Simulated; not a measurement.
# InTe (Fm-3m): a series of runs, part 2 of 2

## (5) Relaxation of cell and atoms, PBE+D4

input.yaml reads:

```yaml
crystal:
  lattice:
    - [0.0, 3.08, 3.08]
    - [3.08, 0.0, 3.08]
    - [3.08, 3.08, 0.0]
  atoms:
    - { symbol: Te, position: [0.5, 0.5, 0.5] }
    - { symbol: In, position: [0.0, 0.0, 0.0] }
hamiltonian:
  xc: pbe
  pseudopotentials: { kind: paw }
  dispersion: d4
kpoints:
  mp_grid: { grid: [8, 8, 8] }
scf:
  occupations: { method: fermi_dirac, width: 0.05 }
output:
  forces: true
  stress: true
relax:
  f_tol: 0.01
  max_steps: 40
  cell: { stress_tol: 0.05 }
```

Launch:

```console
$ dft run input.yaml --threads 2 --pin off --max-ram 5632MiB --backend cpu --events-out ev --progress --plain --runs-dir out
```

It took 2.8 s on 2 threads of Arm Neoverse V2, shared host; peak memory 0.35 GiB.

The run converged. Its results:

```yaml
Free_energy: -12579.2168 eV
Relaxed_volume: 29.67 Å³/atom
Relaxed_cell: a = 4.378 Å, b = 4.378 Å, c = 4.378 Å, α = 60.00°, β = 60.00°, γ = 60.00°
Space_group_after_relaxing_to_0.05_Å: Fm-3m (No. 225)
Energy_gained_by_relaxing: 1.0 meV/atom
Ionic_steps: 4
Pressure_after_relaxing: 0.0 GPa
```

The path:
```tsv
step	energy change (eV)	largest force (eV/Å)	volume (Å³)
1	0.0000	0.0000	58.44
2	-0.0015	0.0000	59.66
3	-0.0018	0.0000	59.34
4	-0.0020	0.0000	59.34
```

Final structure:
```cif
data_structure
_symmetry_space_group_name_H-M 'P 1'
_symmetry_Int_Tables_number 1
_cell_length_a 4.3782
_cell_length_b 4.3782
_cell_length_c 4.3782
_cell_angle_alpha 60.000
_cell_angle_beta 60.000
_cell_angle_gamma 60.000
_cell_volume 59.34
loop_
_atom_site_label
_atom_site_type_symbol
_atom_site_fract_x
_atom_site_fract_y
_atom_site_fract_z
_atom_site_occupancy
Te1 Te 0.50000 0.50000 0.50000 1
In1 In 0.00000 0.00000 0.00000 1
```

Caveat: the plane-wave basis is chosen anew once the cell has moved, so the energies of steps on either side of that aren't comparable.

## (6) Relaxation of cell and atoms, PBEsol+D3(BJ)

Edit input.yaml of step 5 so:

```diff
@@ -9,5 +9,5 @@
 hamiltonian:
-  xc: pbe
+  xc: pbesol
   pseudopotentials: { kind: paw }
-  dispersion: d4
+  dispersion: d3bj
 kpoints:
```

Potentials or basis: built-in PAW.

Launch:

```console
$ dft run input.yaml --threads 2 --pin off --max-ram 5632MiB --backend cpu --events-out ev --progress --plain --runs-dir out
```

Output:

```text
Warning: RAYON_NUM_THREADS=2 ignored (pool sized by the plan → 2); use --threads N
Engine: dft, aarch64-unknown-linux-gnu
Pseudopotentials: kind: paw
Pseudopotential: Te, paw, valence charge 16, recommended cutoff 420 eV (normal), Te.paw
Pseudopotential: In, paw, valence charge 13, recommended cutoff 420 eV (normal), In.paw
Functional definition: PBEsol
  exchange = pbesol_x
  correlation = pbesol_c
Crystal: 2 atoms, lattice volume = 58.436 Å³
Basis set: ecut = 420 eV, 1139 PW (Γ), exchange–correlation on 60×60×60 points (8 copies of the dense FFT grid, shifted against one another)
Bands: 19, of which v1, the nominal top of the filled ones, is band 15 counted from 1 (14 counted from 0)
Symmetry: 48 space group operations
Space group: Fm-3m (ITA 225), of the structure as read, at distance tolerance 3.9e-5 Å
k-points: 29 of 512
Non-local potential: Te, projectors of the file, l = 0: 2, l = 1: 2, l = 2: 2, l = 3: 2
Non-local potential: In, projectors of the file, l = 0: 2, l = 1: 2, l = 2: 2, l = 3: 2
PAW form: soft (Blöchl's): semilocal exchange-correlation on the pseudo side does not see the compensation charge
PAW frozen core: Te, regenerated for the run's functional, and the local potential with it (the file was generated under x = pbe(κ = 0.804, μ = 0.2195149727645171), c = pbe(β = 0.06672455060314922))
[... 70 lines left out ...]
  E_xc         = -338.090097
  E_vxc        = -205.557218  (∫ρ·V_xc dr)
  E_paw        = -8667.312626  (= ΣΔE_a)
  E_vpaw       = -680.672399  (= ΣTr[D̂ρ^β])
  E_aug_tail   = -0.000152  (compensation charges beyond the density's cutoff)
  E_ewald      = -2846.290231
  E_disp       = -0.820736  (pairwise vdW)
  E_core_change = 0.610718  (= ΣΔE_core)
  E_smearing   = -0.010329  (= −TS)
  E_closure    = -0.000000  (closes the sum)
  Σ components = -12428.288821   (vs F -12428.288821, Δ=0.00e0)
--- Forces (eV/Å), atoms counted from 1 ---
  atom   1  Te     0.00000000    -0.00000000     0.00000000
  atom   2  In    -0.00000000     0.00000000    -0.00000000
  max |Σ_I F_I| component: 1.48e-29 eV/Å
--- Stress (GPa, compression-positive) ---
       -0.004198       0.000000      -0.000000
        0.000000      -0.004198      -0.000000
       -0.000000       0.000000      -0.004198
  P = ⅓ Tr σ = -0.0042 GPa (-0.042 kbar)
--- Relaxed structure (4 steps of the walk, 4 accepted, 1 SCFs on fresh bases) ---
  F+E_penalty+E_count = -12428.28882119 eV   max|allowed force component| = 8.382e-30 eV/Å   (the final SCF, on the basis selected at the relaxed cell)
  cell:  # Å, volume = 56.0699 Å³
    - [1.5293918117930836e-34, 3.037852558757943, 3.037852558757943]
    - [3.037852558757943, 1.6567761126154726e-34, 3.037852558757943]
    - [3.037852558757943, 3.037852558757943, -2.929838918914964e-34]
  atoms:
    - { symbol: Te, position: [0.5, 0.5, 0.5] }
    - { symbol: In, position: [-1.9540685311742554e-36, 7.164917947806979e-36, 9.770342656114751e-36] }
```

It took 3.2 s on 2 threads of Arm Neoverse V2, shared host; peak memory 0.35 GiB.

What came out:

* Free energy: -12428.2888 eV
* Relaxed volume: 28.03 Å³/atom
* Relaxed cell: a = 4.296 Å, b = 4.296 Å, c = 4.296 Å, α = 60.00°, β = 60.00°, γ = 60.00°
* Space group after relaxing (to 0.05 Å): Fm-3m (No. 225)
* Energy gained by relaxing: 7.9 meV/atom
* Ionic steps: 5
* Pressure after relaxing: 0.0 GPa

Step by step:
```csv
step,energy change (eV),largest force (eV/Å),volume (Å³)
1,0.0000,0.0000,58.44
2,-0.0136,0.0000,55.11
3,-0.0162,0.0000,56.16
4,-0.0163,0.0000,56.07
5,-0.0157,0.0000,56.07
```

Final structure:
```
Te In
1.0
     0.00000    3.03785    3.03785
     3.03785    0.00000    3.03785
     3.03785    3.03785    0.00000
Te In
1 1
Cartesian
  3.0379 3.0379 3.0379
  0.0000 0.0000 0.0000
```

Caveat: the plane-wave basis is chosen anew once the cell has moved, so the energies of steps on either side of that aren't comparable; the PAW data sets come from PBE, with cores solved anew for the run's functional, which leaves a small shift of forces and pressure. The run has no spin-orbit coupling, so splittings on Te are missing.

## (7) Summary

```tsv
task	level	cell	smearing	gap on the mesh (eV)	pressure (GPa)	relaxed volume (Å³/atom)
single point	PBE	as given	gaussian 0.027 eV	none	3.0	-
single point	PBE	as given	gaussian 0.028 eV	none	3.0	-
relaxation of cell and atoms	PBE+D3(BJ)	relaxed	fermi-dirac 0.05 eV	-	0.0	29.70
relaxation of cell and atoms	PBE+D4	relaxed	fermi-dirac 0.05 eV	-	0.0	29.67
relaxation of cell and atoms	PBEsol+D3(BJ)	relaxed	fermi-dirac 0.05 eV	-	0.0	28.03
```

Alike in all rows: potentials or basis built-in PAW; no spin polarisation; k mesh 8 × 8 × 8; cutoff (eV) 420.

Caveats: the plane-wave basis is chosen anew once the cell has moved, so the energies of steps on either side of that aren't comparable (some runs); the PAW data sets come from PBE, with cores solved anew for the run's functional, which leaves a small shift of forces and pressure (some runs).

Total energies depend on the potentials used, so only differences within one code and one set of settings carry meaning.
